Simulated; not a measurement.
The cell is COD entry 1522585, as deposited and not checked against the literature; nothing was relaxed.

Input and log of a run on Ti2Pd: DFT, PBE, all-electron LAPW, scalar-relativistic.

Command: `dft run input.yaml --threads 1 --pin off --max-ram 3072MiB --backend cpu --events-out ev --progress --plain --runs-dir out` The run took about 140 s on 1 thread of a shared machine.

```yaml
crystal:
  lattice:
    - [-1.545, 1.545, 5.027]
    - [1.545, -1.545, 5.027]
    - [1.545, 1.545, -5.027]
  atoms:
    - { symbol: Ti, position: [0.34, 0.34, 0.0] }
    - { symbol: Ti, position: [0.66, 0.66, 0.0] }
    - { symbol: Pd, position: [0.0, 0.0, 0.0] }
kpoints:
  mp_grid: { grid: [16, 16, 16] }
  band_path:
    path:
      - [0.0, 0.0, 0.0]
      - [0.0, 0.0, 0.5]
      - [0.25, 0.25, 0.25]
      - [0.0, 0.5, 0.0]
      - [0.0, 0.0, 0.0]
      - [0.5, 0.5, -0.5]
      - [0.2736145245, 0.7263854755, -0.2736145245]
      - [-0.2736145245, 0.2736145245, 0.2736145245]
      - [0.0, 0.0, 0.0]
    npoints: 8
scf:
  occupations: { method: fermi_dirac, width: 0.05 }
hamiltonian:
  xc: pbe
  pseudopotentials: { kind: all_electron, lapw: { basis_error: 0.0005 } }
output:
  forces: true
  stress: true
  eigenvalues: true
  fatbands: true
  populations: true
  dos: { projected: true, de: 0.2, e_range: [-14, 8] }
```

Output:

```
Ti: projections on atomic orbitals take those of the free atom 1s2 2s2 2p6 3s2 3p6 3d2 4s2, of charge +0.00 (hamiltonian.pseudopotentials.projection_atoms)
Pd: projections on atomic orbitals take those of the free atom 1s2 2s2 2p6 3s2 3p6 3d10 4s2 4p6 4d10, of charge +0.00 (hamiltonian.pseudopotentials.projection_atoms)
LAPW: plane waves up to 8.586 Å⁻¹, error target 5.0e-4 eV per atom; small_component_spin mean_spin; Ti in spheres of 1.326 Å, 12 of its electrons in bands, Dirac shells []; Pd in spheres of 1.387 Å, 28 of its electrons in bands, Dirac shells []
Engine: dft
Pseudopotentials: kind: all_electron
Pseudopotential: Ti, LAPW, valence charge 12, Koelling and Harmon's equation, gaussian nucleus
Pseudopotential: Pd, LAPW, valence charge 28, Koelling and Harmon's equation, gaussian nucleus
Functional definition: PBE
  parameter kappa = 0.804
  parameter beta = 0.06672455060314922
  exchange = pbe_x(kappa = kappa, mu = beta*pi^2/3)
  correlation = pbe_c(beta = beta)
Crystal: 3 atoms, lattice volume = 47.998 Å³
Basis set: ecut = 280.86945299897593 eV, 525 PW (Γ), FFT grids on a1+a3, a2+a3, a3, exchange–correlation at level 2
Bands: 32, of which v1, the nominal top of the filled ones, is band 26 counted from 1 (25 counted from 0)
Symmetry: 16 space group operations
Space group: I4/mmm (ITA 139), of the structure as read, at distance tolerance 3.6e-5 Å
k-points: 349 of 4096
Non-local potential: Ti, projectors of the file, none
Non-local potential: Pd, projectors of the file, none
Initial density: superposition of atomic densities (chi_scale 0.1, normalization cell, long waves kept (reshape's long-wave potential 0.01 eV rms))
Initial wavefunctions: plane waves of lowest kinetic energy (no species holds an atomic orbital)
Functional: x = pbe(κ = 0.804, μ = 0.2195149727645171), c = pbe(β = 0.06672455060314922)
SCF iter   1: F=—  HF=-183783.548427 eV  |F-HF|=—  |Δ(HF+E_count)|=         —  Δρ=1.94e-1  dr2=5.57e1  ethr=1.00e-1  ⟨swp⟩=2.0  Hψ=48385  notcnv=0
preconditioner: auto → Kerker (q_TF=auto, 2.765 Å⁻¹)  [metal: Δε(μ)=0.006 eV  Ē_g=3.723 eV  σ=0.050 eV  W_gap=0.03  n_scr=12 (ndim 8)  ℏωp=22.7 eV  f_vac=0.000  D(μ)=2.32/eV (n_scr^D=24)]
SCF iter   2: F=—  HF=-183804.930780 eV  |F-HF|=—  |Δ(HF+E_count)|=    2.14e1  Δρ=1.42e-1  dr2=2.40e1  ethr=1.00e-1  ⟨swp⟩=2.3  Hψ=34369  notcnv=0
SCF iter   3: F=—  HF=-183779.453308 eV  |F-HF|=—  |Δ(HF+E_count)|=    2.55e1  Δρ=7.20e-2  dr2=4.49e0  ethr=4.62e-2  ⟨swp⟩=2.0  Hψ=34202  notcnv=0
SCF iter   4: F=—  HF=-183775.808586 eV  |F-HF|=—  |Δ(HF+E_count)|=    3.64e0  Δρ=6.22e-2  dr2=5.58e0  ethr=8.63e-3  ⟨swp⟩=3.0  Hψ=35005  notcnv=0
iter 5 solved again at ethr=7.77e-4 eV; its pass at ethr=8.63e-3 eV (dr2=4.04e-1 eV) is discarded
SCF iter   5: F=—  HF=-183774.778186 eV  |F-HF|=—  |Δ(HF+E_count)|=    1.03e0  Δρ=1.64e-2  dr2=4.03e-1  ethr=7.77e-4  ⟨swp⟩=2.0  Hψ=57086  notcnv=0
SCF iter   6: F=—  HF=-183774.675094 eV  |F-HF|=—  |Δ(HF+E_count)|=         —  Δρ=6.03e-3  dr2=5.42e-2  ethr=7.75e-4  ⟨swp⟩=2.0  Hψ=33659  notcnv=0
the basis was enlarged: its passes take 227.3 KiB over the memory plan, 1 of 1 planned eigensolver slots
SCF iter   7: F=—  HF=-183774.674632 eV  |F-HF|=—  |Δ(HF+E_count)|=   4.62e-4  Δρ=5.55e-3  dr2=3.87e-2  ethr=1.04e-4  ⟨swp⟩=2.0  Hψ=34127  notcnv=0
SCF iter   8: F=—  HF=-183774.662549 eV  |F-HF|=—  |Δ(HF+E_count)|=   1.21e-2  Δρ=1.30e-3  dr2=1.71e-3  ethr=7.44e-5  ⟨swp⟩=2.0  Hψ=34120  notcnv=0
SCF iter   9: F=—  HF=-183774.662180 eV  |F-HF|=—  |Δ(HF+E_count)|=   3.69e-4  Δρ=4.67e-4  dr2=2.17e-4  ethr=3.28e-6  ⟨swp⟩=2.0  Hψ=34029  notcnv=0
SCF iter  10: F=—  HF=-183774.662139 eV  |F-HF|=—  |Δ(HF+E_count)|=   4.14e-5  Δρ=1.86e-4  dr2=3.82e-5  ethr=4.17e-7  ⟨swp⟩=2.0  Hψ=34028  notcnv=0
SCF iter  11: F=—  HF=-183774.662129 eV  |F-HF|=—  |Δ(HF+E_count)|=   9.85e-6  Δρ=5.59e-5  dr2=3.27e-6  ethr=7.35e-8  ⟨swp⟩=2.0  Hψ=34027  notcnv=0
SCF iter  12: F=—  HF=-183774.662128 eV  |F-HF|=—  |Δ(HF+E_count)|=   1.00e-6  Δρ=1.12e-5  dr2=1.33e-7  ethr=6.29e-9  ⟨swp⟩=2.0  Hψ=34027  notcnv=0
iter 13 did not close the SCF: its close was put off for a basis of augmented plane waves that was refined there (scf_convergence_deferred on its scf_iter line)
SCF iter  13: F=-183774.662128 eV  HF=-183774.662128 eV  |F-HF|=1.08e-8  |Δ(HF+E_count)|=   2.37e-8  Δρ=2.81e-6  dr2=1.10e-8  ethr=2.55e-10  ⟨swp⟩=2.0  Hψ=34029  notcnv=0
SCF iter  14: F=—  HF=-183774.662137 eV  |F-HF|=—  |Δ(HF+E_count)|=         —  Δρ=2.95e-6  dr2=1.43e-8  ethr=2.12e-11  ⟨swp⟩=2.2  Hψ=34086  notcnv=0
the basis was enlarged: its passes take 366.6 KiB over the memory plan, 1 of 1 planned eigensolver slots
SCF iter  15: F=-183774.662137 eV  HF=-183774.662137 eV  |F-HF|=7.33e-9  |Δ(HF+E_count)|=   1.07e-8  Δρ=1.54e-6  dr2=2.96e-9  ethr=2.12e-11  ⟨swp⟩=3.0  Hψ=34853  notcnv=0
SCF 1 converged in 15 iterations: F = -183774.662137 eV  dr2 = 2.96e-9
NSCF: frozen V_eff on 65 k-points
SCF converged after 15 iterations
Free energy (F): -183774.662137 eV
Harris-Foulkes:  -183774.662137 eV  (|F-HF|=7.33e-9)
Internal energy: -183774.645778 eV  (E = F + TS)
E sigma→0 (E₀):  -183774.653958 eV
Entropy (-TS):   -0.016359 eV (-5.453 meV/atom)
Fermi energy:    17.014904 eV
--- Per-component energies (eV) ---
  E_band       = -3527.138050
  E_kinetic    = 190215.631541
  E_xc         = -6219.096730
  E_electrostatic = -367771.180589  (all electrons and nuclei)
  E_smearing   = -0.016359  (= −TS)
  E_closure    = 0.000000  (closes the sum)
  E_atoms      = -183756.204185  (free atoms, spherical and without spin; not in F)
  Σ components = -183774.662137   (vs F -183774.662137, Δ=0.00e0)
  Basis errors (estimates in eV, not in F): energy 1.0e-4 per atom: plane waves 8.0e-5 (4.2e-5 summed), levels above the bands 5.1e-23, relativity 1.4e-8, radial functions 1.9e-5, core shells 3.2e-7; eigenvalues (radial functions only) 7.1e-7; not estimated: angular momenta, meshes, grids; target (lapw.basis_error) 5.0e-4; muffin-tin radii Ti 1.326 Å, Pd 1.387 Å
--- Forces (eV/Å), atoms counted from 1 ---
  atom   1  Ti     0.00000000     0.00000000    -0.73542444
  atom   2  Ti     0.00000000     0.00000000     0.73542444
  atom   3  Pd    -0.00000000     0.00000000     0.00000000
  max |Σ_I F_I| component: 2.22e-16 eV/Å
--- Stress (GPa, compression-positive) ---
        3.029264       0.000000       0.000000
        0.000000       3.029264       0.000000
        0.000000       0.000000       1.633327
  P = ⅓ Tr σ = 2.5640 GPa (25.640 kbar)
--- Band table (eV; the first three rows and the last of 349) ---
  k-point 0: bands = ["-308.5751", "-308.5717", "-308.5582", "-308.5582", "-308.5538", "-68.2627", "-39.9583", "-39.8487", "-33.9743", "-33.9564", "-33.9564", "-16.3744", "-16.1379", "-16.1379", "-16.0088", "-15.9556", "-15.9556", "9.9974", "12.0625", "12.2104", "13.7654", "13.7654", "14.1424", "14.4351", "15.5761", "17.8704", "18.1037", "18.2262", "18.2262", "18.8372", "18.8372", "19.0455"]
  k-point 1: bands = ["-308.5751", "-308.5717", "-308.5582", "-308.5582", "-308.5538", "-68.2625", "-39.9549", "-39.8491", "-33.9741", "-33.9586", "-33.9584", "-16.3713", "-16.1497", "-16.1468", "-15.9991", "-15.9682", "-15.9606", "10.1482", "12.1237", "12.2816", "13.6339", "13.6890", "14.0666", "14.6553", "15.6703", "17.6335", "18.0678", "18.0940", "18.2211", "18.4690", "18.8717", "19.1031"]
  k-point 2: bands = ["-308.5751", "-308.5717", "-308.5582", "-308.5582", "-308.5538", "-68.2617", "-39.9453", "-39.8501", "-33.9737", "-33.9646", "-33.9640", "-16.3637", "-16.1736", "-16.1718", "-16.0025", "-15.9809", "-15.9749", "10.5836", "12.3067", "12.4814", "13.4066", "13.5082", "13.8491", "15.1104", "15.8842", "17.0978", "17.8352", "18.0617", "18.2367", "18.3184", "18.8832", "18.9687"]
  k-point 348: bands = ["-308.5751", "-308.5717", "-308.5582", "-308.5582", "-308.5538", "-68.2627", "-39.9544", "-39.8529", "-33.9739", "-33.9564", "-33.9564", "-16.2977", "-16.1402", "-16.1402", "-16.0895", "-15.9531", "-15.9531", "11.0258", "11.9457", "12.2993", "12.4062", "13.7269", "13.7269", "14.1642", "16.2872", "17.3872", "17.4417", "17.5948", "17.5948", "18.7665", "19.5820", "20.0153"]
--- Löwdin populations: 3 sites ---
  site symbol       q [e]
     0     Ti     22.0771
     1     Ti     22.0771
     2     Pd     45.2177
  spilling = 0.006980 (of n_electrons = 90.000000)
```

Spin polarisation is left out, and whether a magnetic state lies lower isn't shown here.
